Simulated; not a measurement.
A crystal relaxed with r2SCAN in a PAW code has space group I-4 (No. 82) and a = 5.567 Å, c = 10.936 Å.

```json
{"atom": "Xx", "site": "2b", "x": "0.5000", "y": "0.5000", "z": "0.0000"}
{"atom": "Ga", "site": "2d", "x": "0.5000", "y": "0.0000", "z": "0.2500"}
{"atom": "Ga", "site": "2a", "x": "0.0000", "y": "0.0000", "z": "0.0000"}
{"atom": "Se", "site": "8g", "x": "0.7570", "y": "0.2638", "z": "0.3678"}
```

r2SCAN gives a direct gap of 2.04 eV at Γ. The HSE06 gap is direct at Γ: 2.52 eV. Meshes: r2SCAN 6×6×6, HSE06 4×4×4.

**Question.** Which element is Xx?
A. Mg
B. Hg
C. Zn
D. Cd

**Answer.** C. Xx is Zn: a 7-atom cell of ZnGa2Se4 (I-4) from a materials database. Zn has 4 Se at 2.47 Å; Ga has 4 Se at 2.42 Å; Se has 2 Ga at 2.42 Å and 1 Zn at 2.47 Å.

Spin-unpolarised throughout; all numbers are computed.

The runs are scalar-relativistic, without spin-orbit coupling.

The meshes of the hybrids are coarse, so their gaps aren't converged to the digits shown.

Run times: 6 timed runs behind this (inputs of 7 atoms) took 22 s to 4 min of wall time each (median 72 s), on 4 threads of Arm Neoverse V1. For example: r2SCAN single point, 27 s; HSE06 single point, 3.9 min. This isn't a like-for-like benchmark. The hosts were shared, and the program was a development build.
